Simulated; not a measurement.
**WO2 and a variant**

Base: a refined structure from the COD, its atoms then relaxed with PBE in this cell.

```
CELL_PARAMETERS angstrom
5.57690 0.00000 0.00000
0.00000 4.89860 0.00000
-2.89005 0.00000 4.87166
ATOMIC_POSITIONS crystal
W 0.23042 0.99335 0.01442
W 0.76958 0.49335 0.48558
W 0.76958 0.00665 0.98558
W 0.23042 0.50665 0.51442
O 0.11348 0.21999 0.23509
O 0.88652 0.71999 0.26491
O 0.88652 0.78001 0.76491
O 0.11348 0.28001 0.73509
O 0.39063 0.69832 0.29749
O 0.60937 0.19832 0.20251
O 0.60937 0.30168 0.70251
O 0.39063 0.80168 0.79749
```

Atoms are numbered from 1 in the order listed; like atoms form one site, named after its first atom.

Computed with an electronic-structure code: DFT, PBE, plane waves and PAW, scalar-relativistic, collinear spin, 420 eV cutoff, Γ-centred 8×8×8 k-points, Fermi–Dirac smearing 0.05 eV. Start moments as typed (μB): 2 on each W, none on the rest.

(1) Variant: z compressed by 1 %, ions relaxed. What happens to the gradients (10²¹ V/m²)?

Results:

(1) 

| site | atoms | V_zz base | η base | V_zz variant | η variant |
| --- | --- | --- | --- | --- | --- |
| W | 1, 2, 3, 4 | -7.93 | 0.71 | -7.64 | 0.92 |
| O5 | 5, 6, 7, 8 | 3.33 | 0.59 | 3.18 | 0.61 |
| O9 | 9, 10, 11, 12 | -2.83 | 0.71 | -2.73 | 0.64 |

The largest change of V_zz is on W, from -7.93 to -7.64. In per cent, |V_zz| changes by -4 on W, -4 on O (all sites that start above 2). Where |V_zz| stays above 0.1, η moves most on W, from 0.71 to 0.92.

The run finds no gap above 0.1 eV (a metal, or nearly one), so the gradients can move by 10 % or more with the k-mesh. Without spin–orbit coupling the gradients at and beside W can be off by some per cent, at some sites by more. The start moments die out, and the run ends without spin.
For the base: At this cell the PBE pressure is 6 GPa, so with PBE the cell would grow if it were relaxed.
For the variant: At this changed cell the PBE pressure is 9 GPa.

Of two timed runs behind this (inputs of 12 atoms), the shorter needed 2.7 min of wall time and the longer 4.1 min, on 4 threads of Arm Neoverse V2 or Intel Xeon Platinum 8259CL (Skylake/Cascade Lake). Launch command: `dft run input.yaml --threads 4 --pin off --max-ram 8192MiB --backend cpu --events-out ev --progress --plain --runs-dir out`. The hosts were shared with other jobs. The program was a development build.
